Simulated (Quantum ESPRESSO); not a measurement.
Runs of Quantum ESPRESSO 7.5 on TiRh. The structure is tetragonal, space group P4/mmm (No. 123). Conventional cell: a = 2.988 Å, b = 2.988 Å, c = 3.350 Å, α = 90.00°, β = 90.00°, γ = 90.00°. Rh (site symmetry 4/mmm) is surrounded by 8 Ti at 2.70 Å and 4 Rh at 2.99 Å. Ti (site symmetry 4/mmm) has 8 Rh at 2.70 Å and 4 Ti at 2.99 Å as nearest neighbours. 

```tsv
task	level	potentials or basis	cell	k mesh	cutoff (eV)	symmetry	SCF threshold	form of the LDA correlation	mesh quality	gap on the mesh (eV)	pressure (GPa)	V0 of scaled cells (Å³/atom)	B0 (GPa)
equation of state	r2SCAN	SG15 PBE 1.2	as given	6 × 6 × 5	952	off	1e-08 Ry	-	coarse	-	-	14.72	210
single point	PBEsol	GBRV 1.5 PBEsol	as given	9 × 9 × 8	612	-	4e-10 Ry	-	not flagged	none	-6.7	-	-
band structure	PBEsol	GBRV 1.5 PBEsol	as given	9 × 9 × 8	612	-	4e-10 Ry	-	not flagged	none	-6.7	-	-
single point	PBEsol	GBRV 1.5 PBEsol	atoms moved at random, drawn with an rms of 0.05 Å	9 × 9 × 8	612	-	4e-10 Ry	-	not flagged	none	-6.7	-	-
equation of state	PBEsol	GBRV 1.5 PBEsol	as given	9 × 9 × 8	612	-	4e-10 Ry	-	not flagged	-	-	(a)	210
```

Alike in all rows: no spin polarisation; smearing fermi-dirac 0.05 eV.

Q: Fill in the values left out.

A: (a) 14.45.

Caveats: some runs use coarse meshes; the cell was scaled at fixed shape and fractional positions, which overstates the stiffness of a crystal with free parameters, most of all of layers and chains (some runs); the potentials were made for another functional, which shifts forces and pressure (some runs).

A k mesh can miss the band edges, and the runs leave out spin-orbit coupling on Rh.

A gap of «none» marks a metal or a gap under the smearing width.

Wall time of the runs with 2 atoms in the input: PBEsol band structure, 25 s; PBEsol single point (2 runs), 19 to 61 s each; PBEsol equation of state, 2.1 min; r2SCAN equation of state, 13 min. They ran on 2 MPI ranks of Arm Neoverse V2. Launch command of the longest: `OMP_NUM_THREADS=1 mpirun -n 2 pw.x -nk 2 -in pw.in > pw.out`. Each time covers all that its run computed. The hosts were shared with other jobs.
